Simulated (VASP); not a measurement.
# ScAs (Fm-3m) in VASP: further runs

One crystal, ScAs, is run at these levels: PBE; tasks: single point, relaxation of cell and atoms.

Everything below comes from runs of VASP 6.6.1. Logs are shortened: lines on timing, memory, paths and dates and some standing lists are left out, and cuts for length are marked.

## (1) The crystal as given

It takes space group Fm-3m (No. 225, cubic). The conventional cell has a = 5.483 Å, b = 5.483 Å, c = 5.483 Å, α = 90.00°, β = 90.00°, γ = 90.00°. Around Sc (site symmetry m-3m) lie 6 As at 2.74 Å. As (site symmetry m-3m) has 6 Sc at 2.74 Å as nearest neighbours.

The cell was built by a generator and needn't be a form met in nature.

## (2) Single point, PBE

Contents of INCAR:

```
SYSTEM = ScAs
ALGO = Normal
EDIFF = 1E-6
ENCUT = 520
GGA = PE
ISIF = 2
ISMEAR = 0
LASPH = .TRUE.
LCHARG = .FALSE.
LREAL = .FALSE.
LWAVE = .FALSE.
NBANDS = 15
NELM = 60
PREC = Accurate
SIGMA = 0.1
```

Contents of KPOINTS:

```
k-points
0
G
  18 18 18
  0 0 0
```

Contents of POSCAR:

```
ScAs
1.0
    0.0000000000      2.7416372892      2.7416372892
    2.7416372892      0.0000000000      2.7416372892
    2.7416372892      2.7416372892      0.0000000000
Sc As
1 1
Direct
    0.0000000000      0.0000000000      0.0000000000
    0.5000000000      0.5000000000      0.5000000000
```

Potentials or basis: VASP PAW PBE potentials, release 64 (Sc_sv, As).

Run with:

```
> cat potpaw_PBE.64/Sc_sv/POTCAR potpaw_PBE.64/As/POTCAR > POTCAR
> mpirun -np 1 vasp_std > vasp.out
```

OUTCAR:

```text
SYSTEM = ScAs
   EDIFF = 1E-6
   ENCUT = 520
   GGA = PE
   ISIF = 2
   ISMEAR = 0
   LASPH = .TRUE.
   LREAL = .FALSE.
   NELM = 60
   PREC = Accurate

 ion  position               nearest neighbor table
   1  0.000  0.000  0.000-   2 2.74   2 2.74   2 2.74   2 2.74   2 2.74   2 2.74
   2  0.500  0.500  0.500-   1 2.74   1 2.74   1 2.74   1 2.74   1 2.74   1 2.74

  LATTYP: Found a face centered cubic cell.
 ALAT       =     5.4832745784

  Lattice vectors:

 A1 = (   0.0000000000,   2.7416372892,   2.7416372892)
 A2 = (   2.7416372892,   0.0000000000,   2.7416372892)
 A3 = (   2.7416372892,   2.7416372892,   0.0000000000)

Analysis of symmetry for initial positions (statically):
=====================================================================
 Subroutine PRICEL returns:
 Original cell was already a primitive cell.

 Routine SETGRP: Setting up the symmetry group for a
 face centered cubic supercell.

 Subroutine GETGRP returns: Found 48 space group operations
 (whereof 48 operations were pure point group operations)
 out of a pool of 48 trial point group operations.

The static configuration has the point symmetry O_h .

Analysis of symmetry for dynamics (positions and initial velocities):
=====================================================================
 Subroutine PRICEL returns:
 Original cell was already a primitive cell.

 Routine SETGRP: Setting up the symmetry group for a
 face centered cubic supercell.

 Subroutine GETGRP returns: Found 48 space group operations
 (whereof 48 operations were pure point group operations)
 out of a pool of 48 trial point group operations.

The dynamic configuration has the point symmetry O_h .

 Subroutine INISYM returns: Found 48 space group operations
 (whereof 48 operations are pure point group operations),
 and found     1 'primitive' translations

----------------------------------------------------------------------------------------

                                     Primitive cell

  volume of cell :      41.2154

  direct lattice vectors                    reciprocal lattice vectors
     0.000000000  2.741637289  2.741637289    -0.182372775  0.182372775  0.182372775
     2.741637289  0.000000000  2.741637289     0.182372775 -0.182372775  0.182372775
     2.741637289  2.741637289  0.000000000     0.182372775  0.182372775 -0.182372775

  length of vectors
     3.877260637  3.877260637  3.877260637     0.315878912  0.315878912  0.315878912

  position of ions in fractional coordinates (direct lattice)
     0.000000000  0.000000000  0.000000000
     0.500000000  0.500000000  0.500000000

  ion indices of the primitive-cell ions
   primitive index   ion index
                 1           1
                 2           2

----------------------------------------------------------------------------------------

 KPOINTS: k-points

Automatic generation of k-mesh.
 Grid dimensions read from file:
 generate k-points for:   18   18   18

 Generating k-lattice:

  Cartesian coordinates                     Fractional coordinates (reciprocal lattice)
    -0.010131821  0.010131821  0.010131821     0.055555556  0.000000000  0.000000000
     0.010131821 -0.010131821  0.010131821     0.000000000  0.055555556  0.000000000
     0.010131821  0.010131821 -0.010131821     0.000000000  0.000000000  0.055555556

  Length of vectors
     0.017548828  0.017548828  0.017548828

  Shift w.r.t. Gamma in fractional coordinates (k-lattice)
     0.000000000  0.000000000  0.000000000

 Subroutine IBZKPT returns following result:
 ===========================================

 Found    195 irreducible k-points:

 Following reciprocal coordinates:
            Coordinates               Weight
  0.000000  0.000000  0.000000      1.000000
  0.055556  0.000000  0.000000      8.000000
  0.111111  0.000000  0.000000      8.000000
  0.166667  0.000000  0.000000      8.000000
  0.222222  0.000000  0.000000      8.000000
  0.277778  0.000000  0.000000      8.000000
[... 16 lines left out ...]
 -0.277778  0.055556  0.000000     24.000000
 -0.222222  0.055556  0.000000     24.000000
 [... further k-points ...]
   k-points           NKPTS =    195   k-points in BZ     NKDIM =    195   number of bands    NBANDS=     15
   number of dos      NEDOS =    301   number of ions     NIONS =      2
   total plane-waves  NPLWV =  27000
   dimension x,y,z NGX =    30 NGY =   30 NGZ =   30
   dimension x,y,z NGXF=    60 NGYF=   60 NGZF=   60
   ions per type =               1   1
   NGX,Y,Z   is equivalent  to a cutoff of  12.86, 12.86, 12.86 a.u.
   NGXF,Y,Z  is equivalent  to a cutoff of  25.73, 25.73, 25.73 a.u.
 SYSTEM =  ScAs
   PREC   = accura    normal or accurate (medium, high low for compatibility)
   ISTART =      0    job   : 0-new  1-cont  2-samecut
   ICHARG =      2    charge: 1-file 2-atom 10-const
   ISPIN  =      1    spin polarized calculation?
   LNONCOLLINEAR =      F non collinear calculations
   LSORBIT =      F    spin-orbit coupling
   LASPH  =      T    aspherical Exc in radial PAW
   ENCUT  =  520.0 eV  38.22 Ry    6.18 a.u.   7.21  7.21  7.21*2*pi/ulx,y,z
   NELM   =     60;   NELMIN=  2; NELMDL= -5     # of ELM steps
   EDIFF  = 0.1E-05   stopping-criterion for ELM
   LREAL  =      F    real-space projection
   EDIFFG = 0.1E-04   stopping-criterion for IOM
   NSW    =      0    number of steps for IOM
   IBRION =     -1    ionic relax: 0-MD 1-quasi-New 2-CG
   NFREE  =      0    steps in history (QN), initial steepest desc. (CG)
   ISIF   =      2    stress and relaxation
   ISYM   =      2    0-nonsym 1-usesym 2-fastsym
   POTIM  = 0.5000    time-step for ionic-motion
   TEBEG  =    0.0;   TEEND  =   0.0 temperature during run
   PSTRESS=    0.0 pullay stress
   NELECT =      16.0000    total number of electrons
   NUPDOWN=      -1.0000    fix difference up-down
   EMIN   =  10.00;   EMAX   =-10.00  energy-range for DOS
   EFERMI =   0.00;   METHOD = LEGACY
   ISMEAR =     0;   SIGMA  =   0.10  broadening in eV -4-tet -1-fermi 0-gaus
   EFERMI_NEDOS =   21; number of points for ismear=-14 and -15
   IALGO  =     38    algorithm
   IMIX   =      4    mixing-type and parameters
     AMIX     =   0.40;   BMIX     =  1.00
     AMIX_MAG =   1.60;   BMIX_MAG =  1.00
  volume/ion in A,a.u.               =      20.61       139.07
  Fermi-wavevector in a.u.,A,eV,Ry     =   1.194249  2.256803 19.405041  1.426230
  Thomas-Fermi vector in A             =   2.330244
   LORBIT       =      0    0 simple, 1 ext, 2 COOP (PROOUT), +10 PAW based schemes
   GGA     = PE    functional components
   LHFCALC =     F    Hartree Fock is set to
   AEXX    =    0.0000 exact exchange contribution
   IVDW    =     0    specifies the selected vdW correction
   LEPSILON=     F    determine dielectric tensor
   LRPA    =     F    only Hartree local field effects (RPA)
 non-spin polarized calculation
 Gauss-broadening in eV      SIGMA  =   0.10
  energy-cutoff  :      520.00
  volume of cell :       41.22
 maximum number of plane-waves:      1127
 NGX is ok and might be reduce to    30
   NGX = 15   NGY = 15   NGZ = 15

 number of electron      15.9999997 magnetization

 Free energy of the ion-electron system (eV)
  ---------------------------------------------------
  ext. energy  EPLUGINS =         0.00000000
  ---------------------------------------------------
  free energy    TOTEN  =       -13.66843564 eV

  energy without entropy =      -13.66703979  energy(sigma->0) =      -13.66773771

 E-fermi :   4.8611     XC(G=0): -10.3511

 val. band max:        4.8583863211   @ k =   0.5000   0.4444   0.0556
 cond. band min:       4.8640531107   @ k =   0.2778   0.2778   0.0000
 fundamental gap:      0.0056667896
 Fermi energy:         4.8611059178

 k-point     1 :       0.0000    0.0000    0.0000
  band No.  band energies     occupation
      1     -44.7592      2.00000
      2     -23.3589      2.00000
      3     -23.3589      2.00000
      4     -23.3589      2.00000
      5      -6.7528      2.00000
      6       5.7620      0.00000
      7       5.7620      0.00000
      8       5.7620      0.00000
      9       5.8399      0.00000
     10       5.8399      0.00000
     11       5.8399      0.00000
     12       6.2526      0.00000
     13       6.2526      0.00000
     14       9.7284      0.00000
     15      13.8708      0.00000

 k-point     2 :       0.0556    0.0000    0.0000
  band No.  band energies     occupation
      1     -44.7590      2.00000
      2     -23.3617      2.00000
      3     -23.3592      2.00000
      4     -23.3592      2.00000
      5      -6.7161      2.00000
      6       5.1683      0.00001
      7       5.3274      0.00000
      8       5.3274      0.00000
      9       5.9325      0.00000
     10       5.9325      0.00000
     11       6.1950      0.00000
     12       6.6670      0.00000
     13       6.6670      0.00000
     14       9.9686      0.00000
     15      13.8420      0.00000

 k-point     3 :       0.1111    0.0000    0.0000
  band No.  band energies     occupation
      1     -44.7584      2.00000
      2     -23.3697      2.00000
      3     -23.3598      2.00000
      4     -23.3598      2.00000
      5      -6.6075      2.00000
      6       4.3677      2.00000
      7       4.8031      1.58823
      8       4.8031      1.58823
      9       6.0333      0.00000
     10       6.0333      0.00000
     11       6.4035      0.00000
     12       7.3033      0.00000
     13       7.3033      0.00000
     14      10.5430      0.00000
     15      13.7216      0.00000
[... 343 lines left out ...]
 k-point    23 :      -0.2778    0.0556    0.0000
  band No.  band energies     occupation
      1     -44.7546      2.00000
      2     -23.4172      2.00000
      3     -23.3669      2.00000
      4     -23.3624      2.00000
      5      -5.8139      2.00000
      6       1.5755      2.00000
      7       3.3921      2.00000
      8       3.4481      2.00000
      9       6.6114      0.00000
     10       6.7175      0.00000
     11       7.0606      0.00000
     12       8.9578      0.00000
     13       9.8584      0.00000
     14      10.8086      0.00000
     15      13.7866      0.00000

 k-point    24 :      -0.2222    0.0556    0.0000
  band No.  band energies     occupation
      1     -44.7558      2.00000
      2     -23.4020      2.00000
      3     -23.3656      2.00000
      4     -23.3610      2.00000
      5      -6.0898      2.00000
      6       2.3265      2.00000
      7       3.6932      2.00000
      8       3.7794      2.00000
      9       6.3708      0.00000
     10       6.5301      0.00000
     11       6.8624      0.00000
     12       8.3957      0.00000
     13       9.2364      0.00000
     14      11.2939      0.00000
     15      13.8622      0.00000

 [... further k-points ...]

------------------------ aborting loop because EDIFF is reached ----------------------------------------

  FORCE on cell =-STRESS in cart. coord.  units (eV):
  Direction    XX          YY          ZZ          XY          YZ          ZX
  --------------------------------------------------------------------------------------
  -------------------------------------------------------------------------------------
  Total        0.0610362      0.0610362      0.0610362      0.0000000      0.0000000     -0.0000000
  in kB        2.3726759      2.3726759      2.3726759      0.0000000      0.0000000     -0.0000000
  external PRESSURE =       2.3726759 kB  Pullay stress =       0.0000000 kB

 VOLUME and BASIS-vectors are now :
 -----------------------------------------------------------------------------
  energy-cutoff  :      520.00
  volume of cell :       41.22
      direct lattice vectors                 reciprocal lattice vectors
     0.000000000  2.741637289  2.741637289    -0.182372775  0.182372775  0.182372775
     2.741637289  0.000000000  2.741637289     0.182372775 -0.182372775  0.182372775
     2.741637289  2.741637289  0.000000000     0.182372775  0.182372775 -0.182372775

 POSITION                                       TOTAL-FORCE (eV/Angst)
 -----------------------------------------------------------------------------------
      0.00000      0.00000      0.00000        -0.000000     -0.000000      0.000000
      2.74164      2.74164      2.74164         0.000000      0.000000      0.000000
 -----------------------------------------------------------------------------------
    total drift:                               -0.000000      0.000000      0.000000

  FREE ENERGIE OF THE ION-ELECTRON SYSTEM (eV)
  ---------------------------------------------------
  free  energy   TOTEN  =       -13.6684356367 eV

  energy  without entropy=      -13.6670397858  energy(sigma->0) =      -13.66773771
```

It took 95 s on 1 thread of Intel Xeon 6975P-C (Granite Rapids), shared host; peak memory 0.25 GiB.

Results:

| Item | Value |
| --- | --- |
| Free energy | -13.6684 eV |
| Pressure | 0.2 GPa |
| Band gap on the k mesh | none (metal or under the smearing width) |

[end of part 1 of 2]
